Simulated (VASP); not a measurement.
## GeSe: single point with PBEsol

The system is GeSe.

```xyz
2
Lattice="0.0000 2.8085 2.8085 2.8085 0.0000 2.8085 2.8085 2.8085 0.0000" Properties=species:S:1:pos:R:3 pbc="T T T"
Se    2.9022    2.7693    2.8654
Ge    0.0149    0.0134    0.0618
```

The cell comes from a database or a generator and needn't be the stable form of this composition.

| Item | Value |
| --- | --- |
| Program | VASP 6.6.1 |
| Task | single point |
| Functional | PBEsol |
| Potentials or basis | VASP PAW PBE potentials, release 64 (Se, Ge_d) |
| Cutoff | 520 eV |
| k mesh | 5 × 5 × 5 |
| Occupations | fermi-dirac, width 0.05 eV |
| Spin | no spin polarisation |

```json
{
 "Pressure": "-1.7 GPa",
 "Largest force": "0.129 eV/Å",
 "Band gap on the k mesh": "1.02 eV, indirect (least direct gap 1.03 eV)"
}
```

Forces in eV/Å, atoms in the order of the input:
```
Se   0.106 -0.072 -0.007
Ge  -0.106  0.072  0.007
```

Stress tensor (GPa, compression positive):
```
-1.63 -0.13 -0.01
-0.13 -1.70  0.01
-0.01  0.01 -1.76
```

Levels at points of the mesh, in eV from the valence-band top:
| k point | band 8 | band 9 | band 10 | band 11 | band 12 | band 13 |
| --- | --- | --- | --- | --- | --- | --- |
| (0.00, 0.00, 0.00) | -2.00 | -1.96 | -1.96 | 4.32 | 4.33 | 4.43 |

Wall time 50 s on 1 thread of Intel(R) Xeon(R) Platinum 8488C (Sapphire Rapids) (shared host), peak memory 0.19 GiB.

Caveat: the PAW data sets were made with another functional, which shifts forces and pressure a little; an odd mesh through Γ misses points on the zone boundary, where band edges often lie.
